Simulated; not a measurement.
SbPd under strain

Computed with DFT PBEsol, scalar-relativistic, plane waves, PAW. Settings: 420 eV cutoff, 12×12×10 k-mesh, Gaussian smearing of 0.10 eV, no spin polarisation.

Reference structure (relaxed):

```
Sb Pd
1.0
     4.08788    0.00000    0.00000
    -2.04394    3.54021    0.00000
     0.00000    0.00000    5.57133
Sb Pd
2 2
Direct
  0.33333 0.66667 0.25000
  0.66667 0.33333 0.75000
  0.00000 0.00000 0.00000
  0.00000 0.00000 0.50000
```

Deformation: c alone is stretched, the rest of the cell is held and the atoms relax, all within the symmetry that the strain leaves. Energies are extrapolated to zero smearing.

| strain (%) | ΔE (meV/atom) | a (Å) | b (Å) | c (Å) |
| --- | --- | --- | --- | --- |
| -3.0 | 11.6 | 4.088 | 4.088 | 5.404 |
| -2.0 | 5.1 | 4.088 | 4.088 | 5.460 |
| -1.0 | 1.3 | 4.088 | 4.088 | 5.516 |
| +0.0 | 0.0 | 4.088 | 4.088 | 5.571 |
| +1.0 | 1.1 | 4.088 | 4.088 | 5.627 |
| +2.0 | 4.3 | 4.088 | 4.088 | 5.683 |
| +3.0 | 9.5 | 4.088 | 4.088 | 5.738 |

Problem. What stiffness (1/V) d²E/dε² at zero strain does a cubic fit over all points give?

Solution. A cubic fit gives (1/V) d²E/dε² = 186 GPa at zero strain (the elastic constant along c at held a and b).

Time and hardware: 7 of the runs behind this (PBEsol single point; inputs of 4 atoms) took 17 to 25 s of wall time each (median 18 s), on one thread of Arm Neoverse V1. Launch command: `dft run input.yaml --threads 1 --pin off --max-ram 2560MiB --backend cpu --events-out ev --progress --plain --runs-dir out`. The hosts were shared, and the program was a development build.
